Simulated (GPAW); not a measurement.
Runs of GPAW 26.7.0 on TaS2. Symmetry: P-3m1, No. 164, trigonal system. The conventional cell has a = 3.350 Å, b = 3.350 Å, c = 5.860 Å, α = 90.00°, β = 90.00°, γ = 120.00°. Ta (site symmetry -3m) has 6 S at 2.43 Å as nearest neighbours. Around S (site symmetry 3m) lie 3 Ta at 2.43 Å. 

```csv
task,level,potentials or basis,spin,cell,optimizer,fmax,max steps,band path,band points,gap on the mesh (eV),pressure (GPa),relaxed volume (Å³/atom),largest force (eV/Å)
relaxation of cell and atoms,PBEsol,"PAW data sets generated in the run's folder for this functional, pw",off,relaxed,BFGS,0.02 eV/Å,60,-,-,none,0.0,18.62,-
band structure,vdW-DF,"GPAW PAW data sets (gpaw-data 1.2.1), pw","SOC, no magnetisation",as given,-,-,-,"GMKGALHA,LM,KH",60,-,-,-,1.71
band structure,revPBE,"the program's PAW data sets (release 1.2.1) made for this functional, pw","SOC, no magnetisation",as given,-,-,-,"GMKGALHA,LM,KH",60,-,(b),-,(a)
relaxation of cell and atoms,RPBE+D3(BJ),"the program's PAW data sets (release 1.2.1) made for this functional, pw",off,relaxed,LBFGS,0.01 eV/Å,100,-,-,none,0.0,14.81,-
```

Alike in all rows: k mesh 7 × 7 × 4; cutoff (eV) 600; smearing fermi-dirac 0.05 eV.

Question: Estimate the missing entries.

Answer: (a) 1.33; (b) 11.6.

Caveats: the real-space grid changes only in steps as the cell moves (some runs); this functional lacks dispersion, which binds the layers, so the pressure and a relaxed spacing across them are unreliable (some runs); spin-orbit coupling was added after a scalar SCF, so levels and gaps hold it while energy, forces, pressure and moments don't (some runs); this program's spin-orbit splittings come out too wide for heavy elements (some runs); the PAW data sets were made with another functional, which shifts forces and pressure a little (some runs); the volume moved by over 15 % at a fixed basis, so the end points are rough (some runs); the volume moved by -22 % from the deposited cell, more than functionals usually miss (some runs).

A k mesh can miss the band edges, and rows without SOC leave out spin-orbit coupling on Ta.

A gap of «none» marks a metal or a gap under the smearing width.

Runs at the PBE level aren't shown here.

Wall-clock times with 3 atoms in the input: vdW-DF band structure with spin-orbit coupling, 95 s; revPBE band structure with spin-orbit coupling, 96 s; RPBE+D3(BJ) cell relaxation, 6.2 min; PBEsol cell relaxation, 8.3 min. They ran on one thread of Arm Neoverse N1. Each time covers all that its run computed. The hosts were shared with other jobs, which can slow a run.
